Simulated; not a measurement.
# ErZn (Pm-3m): reference runs, part 2 of 2

## 3. Single point, PBE, collinear spin, ferromagnetic start (atoms moved at random, drawn with an rms of 0.05 Å)

Input file input.yaml:

```yaml
crystal:
  lattice:
    - [3.50789832, 0.0, 0.0]
    - [0.0, 3.50789832, 0.0]
    - [0.0, 0.0, 3.50789832]
  atoms:
    - { symbol: Er, position: [-0.002631, -0.006193, 0.00264], spin: 3.0 }
    - { symbol: Zn, position: [0.504512, 0.503788, 0.502582] }
hamiltonian:
  xc: pbe
  pseudopotentials: { kind: paw }
magnetization:
  spin_polarized: true
kpoints:
  mp_grid: { grid: [8, 8, 8] }
scf:
  occupations: { method: fermi_dirac, width: 0.05 }
output:
  forces: true
  stress: true
  eigenvalues: true
```

Potentials or basis: built-in PAW.

Started as:

```console
dft run input.yaml --threads 2 --pin off --max-ram 5120MiB --backend cpu --events-out ev --progress --plain --runs-dir out
```

Standard output:

```text
Warning: where this run starts from atoms, the 4f shell of Er (site 0, from 0) starts with a moment of 2.52 μB, by Hund's first rule and in the place of the 3.00 μB that the deck gives it, the electrons of either spin spread evenly over its orbitals. The first iterations hold it so, then one of them chooses the order of the orbitals in the run's own bands; that SCF has its whole band count from the start. To start from spheres of the given moment, with no order chosen, type scf.initial_density.shell_occupations: []
Warning: RAYON_NUM_THREADS=2 ignored (pool sized by the plan → 2); use --threads N
Engine: dft, aarch64-unknown-linux-gnu
Pseudopotentials: kind: paw
Pseudopotential: Er, paw, valence charge 22, recommended cutoff 420 eV (normal), Er.paw
Pseudopotential: Zn, paw, valence charge 12, recommended cutoff 420 eV (normal), Zn.paw
Functional definition: PBE
  parameter kappa = 0.804
  parameter beta = 0.06672455060314922
  exchange = pbe_x(kappa = kappa, mu = beta*pi^2/3)
  correlation = pbe_c(beta = beta)
Crystal: 2 atoms, lattice volume = 43.166 Å³
Basis set: ecut = 420 eV, 847 PW (Γ), exchange–correlation on 48×48×48 points (8 copies of the dense FFT grid, shifted against one another)
Bands: 23, of which v1, the nominal top of the filled ones, is band 17 counted from 1 (16 counted from 0)
Symmetry: 1 space group operations
Space group: P1 (ITA 1), of the structure as read, at distance tolerance 3.5e-5 Å
Magnetic group: BNS 1.1 (UNI 1), of the structure as read, at distance tolerance 3.5e-5 Å
k-points: 260 of 512 (time reversal used)
Non-local potential: Er, projectors of the file, l = 0: 3, l = 1: 2, l = 2: 2, l = 3: 3
Non-local potential: Zn, projectors of the file, l = 0: 2, l = 1: 2, l = 2: 3, l = 3: 1
PAW form: soft (Blöchl's): semilocal exchange-correlation on the pseudo side does not see the compensation charge
PAW one-centre angular grid: Er, 590 points (default); XC on 64 Gauss nodes
PAW one-centre angular grid: Zn, 590 points (default); XC on 64 Gauss nodes
Initial density: superposition of atomic densities (chi_scale 0.1, normalization cell, long waves kept (reshape's long-wave potential 0.00 eV rms))
Initial wavefunctions: pseudopotential atomic-orbital guess
Functional: x = pbe(κ = 0.804, μ = 0.2195149727645171), c = pbe(β = 0.06672455060314922)
SCF iter   1: F=—  HF=-15407.761670 eV  |F-HF|=—  |Δ(HF+E_count)|=         —  Δρ=4.96e-2 (↑4.96e-2 ↓4.94e-2)  dr2=3.62e0  dr2_m=5.20e-3  M=2.455 μB ∫|m|=2.462 μB  β_m=0.30  ethr=3.10e-3  ⟨swp⟩=5.1  Hψ=53250  notcnv=0
preconditioner: auto → Kerker (q_TF=auto, 2.622 Å⁻¹)  [metal: Δε(μ)=0.005 eV  Ē_g=9.499 eV  σ=0.050 eV  W_gap=0.03  n_scr=18 (ndim 8)  ℏωp=32.0 eV  f_vac=0.000  D(μ)=17.25/eV (n_scr^D=460)]
spin=Collinear: Kerker preconditioning applied to the charge; magnetization (m = ρ↑ − ρ↓) channel mixes plain (no charge-response kernel on spin).
SCF iter   2: F=—  HF=-15406.787633 eV  |F-HF|=—  |Δ(HF+E_count)|=   9.74e-1  Δρ=1.42e-2 (↑1.42e-2 ↓1.39e-2)  dr2=4.92e-1  dr2_m=2.20e-3  M=2.439 μB ∫|m|=2.452 μB  β_m=0.33  ethr=3.10e-3  ⟨swp⟩=3.0  Hψ=27038  notcnv=0  defer=174
SCF iter   3: F=—  HF=-15406.609152 eV  |F-HF|=—  |Δ(HF+E_count)|=   1.78e-1  Δρ=1.01e-2 (↑9.91e-3 ↓1.01e-2)  dr2=2.64e-1  dr2_m=1.25e-3  M=2.430 μB ∫|m|=2.443 μB  β_m=0.51  ethr=1.45e-3  ⟨swp⟩=1.8  Hψ=16648  notcnv=0  defer=66
SCF iter   4: F=—  HF=-15406.432919 eV  |F-HF|=—  |Δ(HF+E_count)|=   1.76e-1  Δρ=3.56e-3 (↑3.56e-3 ↓3.48e-3)  dr2=1.02e-2  dr2_m=1.40e-5  M=2.419 μB ∫|m|=2.433 μB  β_m=0.75  ethr=7.76e-4  ⟨swp⟩=2.9  Hψ=23179  notcnv=0  defer=66
SCF iter   5: F=—  HF=-15406.458275 eV  |F-HF|=—  |Δ(HF+E_count)|=   2.54e-2  Δρ=3.32e-3 (↑3.02e-3 ↓3.32e-3)  dr2=9.91e-3  dr2_m=3.17e-5  M=2.415 μB ∫|m|=2.429 μB  β_m=0.75  ethr=2.99e-5  ⟨swp⟩=2.4  Hψ=29046  notcnv=0  defer=12
SCF iter   6: F=—  HF=-15406.448136 eV  |F-HF|=—  |Δ(HF+E_count)|=         —  Δρ=1.77e-2 (↑1.46e-3 ↓1.77e-2)  dr2=2.15e-2  dr2_m=3.25e-2  M=2.446 μB ∫|m|=2.489 μB  β_m=0.75  ethr=2.91e-5  ⟨swp⟩=2.2  Hψ=24031  notcnv=0  defer=12
Mixer restart at iter 6: flushing history
iteration 6: the lowest order of the open f orbitals that was found in this iteration's bands is taken; no other order was found there
SCF iter   7: F=—  HF=-15406.915613 eV  |F-HF|=—  |Δ(HF+E_count)|=         —  Δρ=2.01e-2 (↑2.34e-3 ↓2.01e-2)  dr2=1.39e-1  dr2_m=4.51e-2  M=2.567 μB ∫|m|=2.617 μB  β_m=0.75  ethr=2.91e-5  ⟨swp⟩=2.8  Hψ=30840  notcnv=0  defer=6
Mixer restart at iter 7: flushing history
SCF iter   8: F=—  HF=-15407.010201 eV  |F-HF|=—  |Δ(HF+E_count)|=         —  Δρ=6.44e-3 (↑5.65e-3 ↓6.44e-3)  dr2=3.43e-2  dr2_m=1.14e-4  M=2.529 μB ∫|m|=2.568 μB  β_m=0.75  ethr=2.91e-5  ⟨swp⟩=4.8  Hψ=36839  notcnv=0  defer=6
Mixer restart at iter 8: flushing history
SCF iter   9: F=—  HF=-15407.088088 eV  |F-HF|=—  |Δ(HF+E_count)|=   7.79e-2  Δρ=1.27e-2 (↑9.18e-3 ↓1.27e-2)  dr2=1.62e-1  dr2_m=1.51e-3  M=2.556 μB ∫|m|=2.609 μB  β_m=0.51  ethr=2.91e-5  ⟨swp⟩=6.0  Hψ=46468  notcnv=0  recentre
SCF iter  10: F=—  HF=-15406.961152 eV  |F-HF|=—  |Δ(HF+E_count)|=   1.27e-1  Δρ=9.28e-4 (↑8.36e-4 ↓9.28e-4)  dr2=1.01e-3  dr2_m=1.53e-5  M=2.538 μB ∫|m|=2.582 μB  β_m=0.76  ethr=2.91e-5  ⟨swp⟩=5.4  Hψ=39924  notcnv=0
SCF iter  11: F=—  HF=-15406.961870 eV  |F-HF|=—  |Δ(HF+E_count)|=   7.18e-4  Δρ=9.43e-4 (↑4.95e-4 ↓9.43e-4)  dr2=3.76e-4  dr2_m=5.86e-5  M=2.534 μB ∫|m|=2.577 μB  β_m=0.86  ethr=2.97e-6  ⟨swp⟩=2.4  Hψ=25289  notcnv=0
SCF iter  12: F=—  HF=-15406.962326 eV  |F-HF|=—  |Δ(HF+E_count)|=   4.56e-4  Δρ=1.03e-3 (↑5.92e-4 ↓1.03e-3)  dr2=6.17e-4  dr2_m=6.03e-5  M=2.531 μB ∫|m|=2.573 μB  β_m=0.84  ethr=1.11e-6  ⟨swp⟩=3.0  Hψ=20414  notcnv=0
SCF iter  13: F=—  HF=-15406.962601 eV  |F-HF|=—  |Δ(HF+E_count)|=   2.76e-4  Δρ=5.77e-4 (↑2.18e-4 ↓5.77e-4)  dr2=2.29e-4  dr2_m=1.43e-5  M=2.526 μB ∫|m|=2.568 μB  β_m=0.92  ethr=1.11e-6  ⟨swp⟩=2.0  Hψ=20790  notcnv=0
SCF iter  14: F=—  HF=-15406.962721 eV  |F-HF|=—  |Δ(HF+E_count)|=   1.20e-4  Δρ=1.65e-4 (↑5.39e-5 ↓1.65e-4)  dr2=1.95e-5  dr2_m=1.39e-6  M=2.524 μB ∫|m|=2.565 μB  β_m=0.96  ethr=6.74e-7  ⟨swp⟩=2.0  Hψ=21056  notcnv=0
SCF iter  15: F=—  HF=-15406.962731 eV  |F-HF|=—  |Δ(HF+E_count)|=   1.04e-5  Δρ=2.20e-5 (↑9.39e-6 ↓2.20e-5)  dr2=8.59e-8  dr2_m=5.63e-8  M=2.523 μB ∫|m|=2.564 μB  β_m=0.97  ethr=5.73e-8  ⟨swp⟩=3.2  Hψ=25175  notcnv=0
SCF iter  16: F=—  HF=-15406.962732 eV  |F-HF|=—  |Δ(HF+E_count)|=   3.35e-7  Δρ=2.43e-5 (↑2.57e-6 ↓2.43e-5)  dr2=2.07e-7  dr2_m=6.07e-8  M=2.524 μB ∫|m|=2.564 μB  β_m=0.99  ethr=2.53e-10  ⟨swp⟩=3.2  Hψ=28168  notcnv=0
SCF iter  17: F=—  HF=-15406.962732 eV  |F-HF|=—  |Δ(HF+E_count)|=   7.44e-7  Δρ=5.25e-6 (↑3.69e-6 ↓5.25e-6)  dr2=2.28e-8  dr2_m=9.85e-10  M=2.524 μB ∫|m|=2.564 μB  β_m=0.99  ethr=2.53e-10  ⟨swp⟩=3.2  Hψ=28181  notcnv=0
SCF iter  18: F=—  HF=-15406.962732 eV  |F-HF|=—  |Δ(HF+E_count)|=   2.62e-8  Δρ=3.05e-6 (↑9.38e-7 ↓3.05e-6)  dr2=2.01e-9  dr2_m=1.10e-9  M=2.524 μB ∫|m|=2.564 μB  β_m=1.00  ethr=6.70e-11  ⟨swp⟩=2.5  Hψ=23147  notcnv=0
SCF iter  19: F=-15406.962732 eV  HF=-15406.962732 eV  |F-HF|=2.07e-8  |Δ(HF+E_count)|=   1.88e-8  Δρ=7.43e-6 (↑5.76e-7 ↓7.43e-6)  dr2=2.08e-8  dr2_m=5.43e-9  M=2.524 μB ∫|m|=2.564 μB  ethr=5.92e-12  ⟨swp⟩=2.8  Hψ=51191  notcnv=0
SCF 1 converged in 19 iterations: F = -15406.962732 eV  dr2 = 2.08e-8
SCF converged after 19 iterations
Magnetization: 2.5238 μB (18.2619 up, 15.7381 down)
Absolute magnetization: 2.5603 μB (∫|ρ↑−ρ↓|, with the PAW one-centre terms)
Spin contamination: 0.0802 ħ² per cell (⟨S²⟩ above its minimum at these occupations)
Per-site moments (μB) at R_I (Å): [(2.5349337275506194, 1.2388355172191565), (-0.010955868638549887, 1.2388355172191565)]
Free energy (F): -15406.962732 eV
Harris-Foulkes:  -15406.962732 eV  (|F-HF|=2.07e-8)
Internal energy: -15406.924363 eV  (E = F + TS)
E sigma→0 (E₀):  -15406.943548 eV
Entropy (-TS):   -0.038369 eV (-19.185 meV/atom)
Fermi energy:    12.896640 eV
--- Per-component energies (eV) ---
  E_band       = 97.276215
  E_kinetic    = 511.105802
  E_local      = -5881.786792  (includes V_loc(G=0)·N_el)
  E_nonlocal   = 1278.249177
  E_hartree    = 2496.511188
  E_xc         = -334.620128
  E_vxc        = -282.772265  (∫ρ·V_xc dr)
  E_paw        = -8950.546907  (= ΣΔE_a)
  E_vpaw       = -520.529833  (= ΣTr[D̂ρ^β])
  E_aug_tail   = -0.000368  (compensation charges beyond the density's cutoff)
  E_ewald      = -4525.836335
  E_smearing   = -0.038369  (= −TS)
  E_closure    = 0.000000  (closes the sum)
  Σ components = -15406.962732   (vs F -15406.962732, Δ=0.00e0)
--- Forces (eV/Å), atoms counted from 1 ---
  atom   1  Er     0.09181493     0.12812705    -0.00074648
  atom   2  Zn    -0.09181280    -0.12812397     0.00074649
  max |Σ_I F_I| component: 3.08e-6 eV/Å
--- Stress (GPa, compression-positive) ---
        3.579039       0.039816      -0.000243
        0.039805       3.571120      -0.000318
       -0.000215      -0.000309       3.587984
  P = ⅓ Tr σ = 3.5794 GPa (35.794 kbar)
--- Band table (eV; the first three rows and the last of 520) ---
  k-point 0 ↑: bands = ["-36.6417", "-10.5653", "-10.5651", "-10.5649", "5.4525", "5.7117", "5.7123", "5.9361", "5.9369", "5.9370", "9.8980", "9.8983", "9.8983", "10.7059", "10.7059", "10.7060", "10.7242", "13.3359", "13.3386", "18.0660", "18.0692", "18.0829", "18.4578"]
  k-point 1 ↑: bands = ["-36.6393", "-10.6227", "-10.5605", "-10.5601", "5.6955", "5.7216", "5.7543", "5.9305", "5.9314", "5.9393", "9.8934", "9.9012", "9.9052", "10.6918", "10.7107", "10.7154", "10.7239", "13.2055", "13.4053", "16.9127", "16.9167", "17.4545", "18.4806"]
  k-point 2 ↑: bands = ["-36.6336", "-10.7585", "-10.5488", "-10.5484", "5.7443", "5.8098", "5.9173", "5.9181", "5.9447", "6.4410", "9.8818", "9.9083", "9.9234", "10.6574", "10.7224", "10.7236", "10.7403", "12.3220", "13.5860", "15.8285", "15.8330", "17.4481", "18.5405"]
  k-point 259 ↓: bands = ["-35.4857", "-10.0745", "-10.0743", "-10.0740", "5.8394", "5.8398", "5.8398", "6.0796", "6.0797", "11.1701", "11.1945", "11.1956", "11.3099", "11.9430", "11.9431", "11.9432", "13.0733", "13.0733", "13.0734", "13.2641", "18.8823", "18.8824", "18.8862"]
```

It took 79 s on 2 threads of Arm Neoverse V1, shared host; peak memory 0.67 GiB.

Results:

```yaml
Free_energy: -15406.9627 eV
Pressure: 3.6 GPa
Band_gap_on_the_k_mesh: none (metal or under the smearing width)
Net_moment: 2.52 μB per cell
Absolute_moment: 2.56 μB per cell
Site_moments: Er +2.53; Zn -0.01 μB
```

Levels at points of the mesh, in eV from the Fermi level:
Spin up:
| k point | band 16 | band 17 | band 18 | band 19 | band 20 | band 21 |
| --- | --- | --- | --- | --- | --- | --- |
| (0.00, 0.00, 0.00) | -2.19 | -2.17 | 0.44 | 0.44 | 5.17 | 5.17 |
| (0.00, 0.00, -0.50) | -2.17 | -2.15 | -2.11 | 0.99 | 1.97 | 1.97 |
| (0.00, -0.50, 0.00) | -2.17 | -2.15 | -2.11 | 0.99 | 1.97 | 1.97 |
| (0.00, -0.50, -0.50) | -2.19 | -2.11 | 0.02 | 0.03 | 0.40 | 3.70 |
| (-0.50, 0.00, 0.00) | -2.17 | -2.15 | -2.11 | 0.99 | 1.97 | 1.97 |
| (-0.50, 0.00, -0.50) | -2.19 | -2.11 | 0.03 | 0.03 | 0.39 | 3.70 |
| (-0.50, -0.50, 0.00) | -2.19 | -2.11 | 0.02 | 0.03 | 0.40 | 3.69 |
| (-0.50, -0.50, -0.50) | -2.18 | -1.78 | -1.77 | -1.77 | 0.08 | 5.81 |
Spin down:
| k point | band 12 | band 13 | band 14 | band 15 | band 16 | band 17 | band 18 | band 19 | band 20 | band 21 |
| --- | --- | --- | --- | --- | --- | --- | --- | --- | --- | --- |
| (0.00, 0.00, 0.00) | -0.97 | -0.97 | -0.97 | 0.10 | 0.10 | 0.10 | 0.59 | 0.60 | 5.27 | 5.27 |
| (0.00, 0.00, -0.50) | -1.00 | -0.99 | -0.93 | -0.87 | 0.05 | 0.13 | 0.20 | 1.17 | 2.12 | 2.13 |
| (0.00, -0.50, 0.00) | -1.00 | -0.99 | -0.93 | -0.87 | 0.05 | 0.13 | 0.20 | 1.17 | 2.12 | 2.13 |
| (0.00, -0.50, -0.50) | -1.07 | -0.97 | -0.87 | -0.36 | -0.23 | 0.21 | 0.49 | 0.53 | 0.58 | 3.94 |
| (-0.50, 0.00, 0.00) | -1.00 | -0.99 | -0.93 | -0.87 | 0.05 | 0.13 | 0.20 | 1.17 | 2.13 | 2.13 |
| (-0.50, 0.00, -0.50) | -1.07 | -0.97 | -0.87 | -0.36 | -0.23 | 0.21 | 0.50 | 0.52 | 0.57 | 3.94 |
| (-0.50, -0.50, 0.00) | -1.07 | -0.97 | -0.87 | -0.36 | -0.23 | 0.21 | 0.48 | 0.53 | 0.59 | 3.94 |
| (-0.50, -0.50, -0.50) | -1.70 | -1.59 | -0.95 | -0.95 | -0.95 | 0.18 | 0.18 | 0.18 | 0.37 | 5.99 |

Caveat: the magnetic or orbital state may not be the lowest; spin-orbit coupling is left out, which moves the levels of the heavy elements; without U or exact exchange the f levels are misplaced, which can close gaps and shift moments and volumes.
